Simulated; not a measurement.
# In2Au: properties at the relaxed cell

An exercise on one series of results from a longer session: the logs are not shown, and one member is left open.

Computed with an electronic-structure code (DFT PBEsol, scalar-relativistic, plane waves, PAW, unless a step's input says otherwise).

1 further run of the same task is left out (set aside as unsound or not needed).

### The starting structure

It takes space group Fm-3m (No. 225, cubic). Conventional cell: a = 6.540 Å, b = 6.540 Å, c = 6.540 Å, α = 90.00°, β = 90.00°, γ = 90.00°. In (site symmetry -43m) has 4 Au at 2.83 Å as nearest neighbours. Au (site symmetry m-3m) is surrounded by 8 In at 2.83 Å.

Coordinates:

```cif
data_structure
_symmetry_space_group_name_H-M 'Fm-3m'
_symmetry_Int_Tables_number 225
_cell_length_a 6.5400
_cell_length_b 6.5400
_cell_length_c 6.5400
_cell_angle_alpha 90.000
_cell_angle_beta 90.000
_cell_angle_gamma 90.000
_cell_volume 279.72
loop_
_atom_site_label
_atom_site_type_symbol
_atom_site_symmetry_multiplicity
_atom_site_Wyckoff_symbol
_atom_site_fract_x
_atom_site_fract_y
_atom_site_fract_z
_atom_site_occupancy
In1 In 8 c 0.25000 0.75000 0.75000 1
Au1 Au 4 a 0.00000 0.00000 0.00000 1
```

It is the result of an earlier relaxation at this level (volume 23.31 Å³/atom; gap on the mesh: none (metal)).

Set-up of the first run:

File input.yaml:

```yaml
crystal:
  lattice:
    - [0.0, 3.2699911588, 3.2699911588]
    - [3.2699911588, 0.0, 3.2699911588]
    - [3.2699911588, 3.2699911588, 0.0]
  atoms:
    - { symbol: In, position: [0.25, 0.25, 0.25] }
    - { symbol: In, position: [0.75, 0.75, 0.75] }
    - { symbol: Au, position: [0.0, 0.0, 0.0] }
basis:
  ecutwfc: 420
kpoints:
  mp_grid: { grid: [12, 12, 12] }
  band_path:
    path:
      - [[0.0, 0.0, 0.0], [0.5, 0.0, 0.5], [0.625, 0.25, 0.625]]
      - [[0.375, 0.375, 0.75], [0.0, 0.0, 0.0], [0.5, 0.5, 0.5], [0.5, 0.25, 0.75], [0.5, 0.0, 0.5]]
    npoints: 14
hamiltonian:
  xc: pbesol
scf:
  occupations: { method: gaussian, width: 0.1 }
  n_extra_bands: 7
output:
  forces: true
  stress: true
  eigenvalues: true
  populations: true
  dos: { projected: true, de: 0.02, nscf_kmesh: { grid: [18, 18, 18] } }
  bader: true
  write_density: true
  write_potential: true
  elf: true
  volumetric_format: npy
```

Started as:

```console
dft run input.yaml --threads 1 --pin off --max-ram 2560MiB --backend cpu --events-out ev --progress --plain --runs-dir out
```

Among the steps run: Electronic structure at the relaxed geometry; Point at V/V0 = 0.97; Volume × 1.03; The cell scaled to 0.94 of its volume; Point at V/V0 = 1.06.

One of the session's tables, all rows but one given; the rest of the session is left out.

It belongs to the step «Fit of the equation of state». 

| volume (Å³/atom) | energy above the lowest point (meV/atom) | pressure (GPa) |
| --- | --- | --- |
| 21.912 | 19.9 | 5.02 |
| 22.611 | 4.4 | 2.20 |
| 23.310 | 0.0 | -0.05 |
| 24.010 | ? | ? |
| 24.709 | 15.1 | -3.28 |

**Question.** Estimate the row for volume (Å³/atom) = 24.010.

Worked estimate for «energy above the lowest point (meV/atom)». A straight line through the neighbours (23.310, 0.0) and (24.709, 15.1) gives 0.0 + (15.1 − 0.0) × (24.010 − 23.310) / (24.709 − 23.310) = 7.6; a parabola fitted to 3 rows on both sides gives 3.6.

**Answer.** energy above the lowest point (meV/atom): 4.1; pressure (GPa): -1.80. In «energy above the lowest point (meV/atom)» the line misses by +3.5 and the parabola by -0.5.

Wall-clock times with 3 atoms in the input, where recorded: PBEsol single point (5 runs), 3.2 to 27 s each on one thread of Intel Xeon 6975P-C (Granite Rapids); PBEsol cell relaxation, 27 s on one thread of Arm Neoverse V2. This isn't a like-for-like benchmark. The hosts were shared, and the program was a development build.
